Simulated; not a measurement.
Level of theory: DFT PBEsol, scalar-relativistic, plane waves, PAW. All cells share a 420 eV cutoff and Γ-centred k meshes spaced at most 0.3 Å⁻¹ (0.19 for metals, 2π included).

All energies are static (0 K, no zero-point motion). Larger cells and other orderings weren't all tried, so the list isn't exhaustive. For metals, differences of a few meV/atom aren't resolved. Spin–orbit coupling is left out. No run is spin-polarised.

17 distinct structures were compared, and only named types are asked about.

(1) Which is lower for Sb, the grey arsenic (A7) or the dhcp structure, and by how much?

(2) Which is lower for Sb, the black phosphorus or the bcc structure, and by how much?

(3) Which is lower for Sb, the indium (bct) or the omega structure, and by how much?

## Answers

(1) The grey arsenic (A7) structure, by 235 meV/atom. It takes 29.8 Å³/atom against 26.2.

(2) The black phosphorus structure, by 123 meV/atom. It takes 29.7 Å³/atom against 25.9.

(3) The omega structure, by 55 meV/atom. It takes 26.2 Å³/atom against 26.4.

Run times: 26 of the runs behind this (PBEsol cell relaxation) needed 3.8 s to 13 min of wall time each (median 67 s), on 1 to 2 threads of Arm Neoverse V2 or Intel Xeon 6975P-C (Granite Rapids), where recorded. Some hosts were shared, and the program was a development build.
